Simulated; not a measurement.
One atom moved along a line in P

Theory: DFT PBEsol, scalar-relativistic, plane waves, PAW. Cutoff 420 eV, Γ-centred 8×1×6 k-points, Gaussian smearing of 0.05 eV. No spin polarisation. Energies are free energies at this smearing, counted from the undisturbed cell; pressure is positive in compression.

Reference structure (relaxed at this level; this form isn't the usual structure):

```
P
1.0
     3.28437    0.00000    0.00000
     0.00000   34.87475    0.00000
     0.00000    0.00000    4.43691
P
4
Direct
  0.00000 0.96969 0.58262
  0.00000 0.03031 0.41738
  0.50000 0.03031 0.08262
  0.50000 0.96969 0.91738
```

The cell holds layers and no dispersion correction was added, so their binding is poorly described.

Atom 1 (P) is moved by x along the Cartesian unit vector (0.707, 0.707, 0.000); the cell and all other atoms stay fixed.

```tsv
x (Å)	ΔE (meV/cell)
-0.6000	1287.4
-0.4800	907.7
-0.3600	558.1
-0.2400	268.9
-0.1200	72.0
0.0000	0.0
0.2400	329.9
0.3600	760.1
0.4800	1364.6
0.6000	2117.7
```

Q: Predict the gap on the mesh (eV) at each point.

A:
```csv
x (Å),gap on the mesh (eV)
-0.6000,0.07
-0.4800,0.18
-0.3600,0.31
-0.2400,0.36
-0.1200,0.50
0.0000,0.70
0.2400,0.94
0.3600,0.86
0.4800,0.62
0.6000,0.37
```

Timing: 10 of the runs behind this (PBEsol single point; inputs of 4 atoms) took 4.8 to 18 s of wall time each (median 13 s), on 1 to 2 threads of AMD EPYC 7R43 (Zen 3) or Intel Xeon Platinum 8488C (Sapphire Rapids). The hosts were shared, so the times are rough. The program was a development build.
